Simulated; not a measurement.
InRh:

```
In Rh
1.0
     3.19600    0.00000    0.00000
     0.00000    3.19600    0.00000
     0.00000    0.00000    3.19600
In Rh
1 1
Cartesian
  1.5980 1.5980 1.5980
  0.0000 0.0000 0.0000
```

```yaml
Program: an electronic-structure code
Task: relaxation of cell and atoms
Functional: B3LYP
Potentials_or_basis: built-in PAW
Cutoff: "420 eV (not typed: the program's choice for these potentials)"
k_mesh: 4 × 4 × 4
Occupations: fermi-dirac, width 0.05 eV
Spin: no spin polarisation
```

At the start: volume 16.32 Å³/atom.

Q: Where does the relaxation end?

A: It ends after 5 steps and the volume is 17.27 Å³/atom (+5.8 %); space group Pm-3m (No. 221, to 0.05 Å).

The path:
```
step  energy change (eV)  largest force (eV/Å)  volume (Å³)
   1              0.0000                0.0000        32.65
   2             -0.0502                0.0000        34.78
   3             -0.0511                0.0000        34.56
   4             -0.0511                0.0000        34.53
   5             -0.0519                0.0000        34.53
```

Final structure:
```
In Rh
1.0
     3.25640    0.00000    0.00000
     0.00000    3.25640    0.00000
     0.00000    0.00000    3.25640
In Rh
1 1
Direct
  0.50000 0.50000 0.50000
  0.00000 0.00000 0.00000
```

Caveat: the k mesh is coarse (spacing up to 0.49 Å⁻¹), so the values aren't converged, least of all with exact exchange; the plane-wave basis is chosen anew once the cell has moved, so the energies of steps on either side of that aren't comparable; the PAW data sets come from PBE, with cores solved anew for the run's functional, which leaves a small shift of forces and pressure.

Run time: a run of the B3LYP cell relaxation behind this (2 atoms in its input) took 39 s on 2 threads of Arm Neoverse V2, with a peak memory of 0.71 GiB. Launch command: `dft run input.yaml --threads 2 --pin off --max-ram 5632MiB --backend cpu --events-out ev --progress --plain --runs-dir out`. The host was shared with other jobs. The program was a development build.
